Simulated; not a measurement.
Geometry optimisation: input, command and trajectory.

```yaml
crystal:
  lattice:
    - [2.967, 0.0, 0.0]
    - [-1.4835, 2.569497373, 0.0]
    - [0.0, 0.0, 5.538]
  atoms:
    - { symbol: Nb, position: [0.3333333333, 0.6666666667, 0.25] }
    - { symbol: Nb, position: [0.6666666667, 0.3333333333, 0.75] }
    - { symbol: "N", position: [0.0, 0.0, 0.0] }
    - { symbol: "N", position: [0.0, 0.0, 0.5] }
basis:
  ecutwfc: 420
kpoints:
  mp_grid: { grid: [18, 18, 8] }
hamiltonian:
  xc: pbe
scf:
  occupations: { method: gaussian, width: 0.1 }
output:
  forces: true
  stress: true
  eigenvalues: true
  write_density: true
  write_potential: true
  elf: true
  volumetric_format: npy
relax:
  adjacent_minimum: "off"
  f_tol: 0.005
  max_steps: 80
  cell: { stress_tol: 0.05 }
```

```bash
dft run input.yaml --threads 1 --pin off --max-ram 2560MiB --backend cpu --events-out ev --progress --plain --runs-dir out
```

The calculation used DFT PBE, scalar-relativistic, plane waves, PAW.

Of 7 frames 6 are shown, positions in Å and forces in eV/Å; the SCF threshold varies from step to step. Steps run on the plane waves of an earlier cell, with a Pulay correction in the pressure. The basis is chosen afresh for the last frame, the zero of the energies, and at times for earlier ones too; energy and pressure step there, also at an unchanged geometry.

```xyz
4
Lattice="2.9670 0.0000 0.0000 -1.4835 2.5695 0.0000 0.0000 0.0000 5.5380" Properties=species:S:1:pos:R:3:forces:R:3 pbc="T T T" step=1 free_energy_over_end_meV_per_atom=2.93 pressure_GPa=5.40
Nb    0.0000    1.7130    1.3845    0.0000    0.0000    0.0000
Nb    1.4835    0.8565    4.1535    0.0000    0.0000    0.0000
N     0.0000    0.0000    0.0000    0.0000    0.0000    0.0000
N     0.0000    0.0000    2.7690    0.0000    0.0000    0.0000
4
Lattice="2.9963 0.0000 0.0000 -1.4982 2.5949 0.0000 0.0000 0.0000 5.5563" Properties=species:S:1:pos:R:3:forces:R:3 pbc="T T T" step=2 free_energy_over_end_meV_per_atom=1.62 pressure_GPa=-2.09
Nb    0.0000    1.7299    1.3891    0.0000    0.0000    0.0000
Nb    1.4982    0.8650    4.1672    0.0000    0.0000    0.0000
N     0.0000    0.0000    0.0000    0.0000    0.0000    0.0000
N     0.0000    0.0000    2.7781    0.0000    0.0000    0.0000
4
Lattice="2.9815 0.0000 0.0000 -1.4907 2.5820 0.0000 0.0000 0.0000 5.5797" Properties=species:S:1:pos:R:3:forces:R:3 pbc="T T T" step=3 free_energy_over_end_meV_per_atom=0.61 pressure_GPa=-0.29
Nb    0.0000    1.7213    1.3949    0.0000    0.0000    0.0000
Nb    1.4907    0.8607    4.1847    0.0000    0.0000    0.0000
N     0.0000    0.0000    0.0000    0.0000    0.0000    0.0000
N     0.0000    0.0000    2.7898    0.0000    0.0000    0.0000
4
Lattice="2.9831 0.0000 0.0000 -1.4916 2.5835 0.0000 0.0000 0.0000 5.5685" Properties=species:S:1:pos:R:3:forces:R:3 pbc="T T T" step=4 free_energy_over_end_meV_per_atom=0.50 pressure_GPa=-0.01
Nb    0.0000    1.7223    1.3921    0.0000    0.0000    0.0000
Nb    1.4916    0.8612    4.1764    0.0000    0.0000    0.0000
N     0.0000    0.0000    0.0000    0.0000    0.0000    0.0000
N     0.0000    0.0000    2.7842    0.0000    0.0000    0.0000
4
Lattice="2.9831 0.0000 0.0000 -1.4916 2.5835 0.0000 0.0000 0.0000 5.5685" Properties=species:S:1:pos:R:3:forces:R:3 pbc="T T T" step=5 free_energy_over_end_meV_per_atom=0.00 pressure_GPa=0.06
Nb    0.0000    1.7223    1.3921    0.0000    0.0000    0.0000
Nb    1.4916    0.8612    4.1764    0.0000    0.0000    0.0000
N     0.0000    0.0000    0.0000    0.0000    0.0000    0.0000
N     0.0000    0.0000    2.7842    0.0000    0.0000    0.0000
4
Lattice="2.9833 0.0000 0.0000 -1.4917 2.5836 0.0000 0.0000 0.0000 5.5687" Properties=species:S:1:pos:R:3:forces:R:3 pbc="T T T" step=7 free_energy_over_end_meV_per_atom=0.00 pressure_GPa=0.00
Nb    0.0000    1.7224    1.3922    0.0000    0.0000    0.0000
Nb    1.4917    0.8612    4.1766    0.0000    0.0000    0.0000
N     0.0000    0.0000    0.0000    0.0000    0.0000    0.0000
N     0.0000    0.0000    2.7844    0.0000    0.0000    0.0000
```

Time: 83 s on 1 thread of Intel(R) Xeon(R) Processor @ 2.70GHz, with other jobs on the host, peak memory 0.46 GiB.